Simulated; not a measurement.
# Random displacements in Nb₂O₅

These are results of DFT PBEsol, scalar-relativistic, plane waves, PAW, not measurements. The runs took a 420 eV cutoff, a Γ-centred 8×8×6 mesh and Gaussian smearing (0.05 eV). No spin polarisation. Energies are free energies at this smearing, counted from the undisturbed cell; pressure is positive in compression.

The undisturbed cell (relaxed at this level; it needn't be the usual structure):

```xyz
7
Lattice="2.9807 -2.5449 0.0080 2.9807 2.5449 0.0080 -2.6870 0.0000 5.0749" Properties=species:S:1:pos:R:3 pbc="T T T"
Nb    2.9211    0.2166    3.6028
Nb    0.3535    0.2166    1.4881
O     1.6373   -1.1347    2.5454
O     0.8016    1.0675    3.3100
O    -1.5214    0.3318    4.8730
O     4.7959    0.3318    0.2179
O     2.4729    1.0675    1.7809
```

The atoms are displaced (Å, in the unstrained cell):

```
atom ux uy uz
 Nb1   0.020   0.029  -0.050
 Nb2   0.202  -0.063   0.068
  O3   0.101  -0.014  -0.069
  O4  -0.131   0.014   0.078
  O5  -0.112  -0.151  -0.076
  O6   0.044   0.049   0.170
  O7  -0.124   0.137  -0.121
```

Strain (Voigt, engineering shear): (0.0103, 0.0065, 0.0017, 0.0076, -0.0210, 0.0100).

Task: What are the energy change, the stress and the forces?

Result: ΔE = 257.0 meV/atom; stress (xx, yy, zz, yz, xz, xy; compression positive) (2.20, 9.47, -6.88, -2.79, 6.88, 0.14) GPa; gap on the mesh 1.12 eV.
| atom | Fx (eV/Å) | Fy | Fz |
| --- | --- | --- | --- |
| Nb1 | -1.88 | 0.62 | 2.75 |
| Nb2 | -2.56 | 1.17 | -2.79 |
| O3 | -1.98 | 0.38 | 0.68 |
| O4 | 2.42 | -1.84 | -0.64 |
| O5 | 2.07 | 1.26 | 0.57 |
| O6 | 1.03 | 0.33 | -3.30 |
| O7 | 0.89 | -1.91 | 2.72 |

Cost: 1 run of about 0.8 core-minutes, on Arm Neoverse V2 (shared hosts).